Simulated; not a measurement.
## Co3W: what each run costs

Cell: 8 atoms, space group P6_3/mmc, a = 5.120 Å, b = 5.120 Å, c = 4.120 Å, α = 90.00°, β = 90.00°, γ = 120.00°.

All runs are DFT with the program on 1 thread of Intel Xeon 6975P-C (Granite Rapids) (x86_64; 16 cores open to the job, memory cap 3.0 GiB, no GPU), a shared host.

Question: Rank the runs by wall time, shortest first.
A. single point at relaxed positions, r2SCAN, collinear spin, 500 eV, 11×11×11 k-points, smearing 0.05 eV
B. relaxation of the ions, PBE, collinear spin, 420 eV, 11×11×11 k-points, smearing 0.05 eV
C. single point, PBE, collinear spin, 420 eV, 10×10×11 k-points, smearing 0.02 eV

Answer: C (99 s, 1.2 GiB), B (4 min, 1.5 GiB), A (5.8 min, 1.7 GiB).
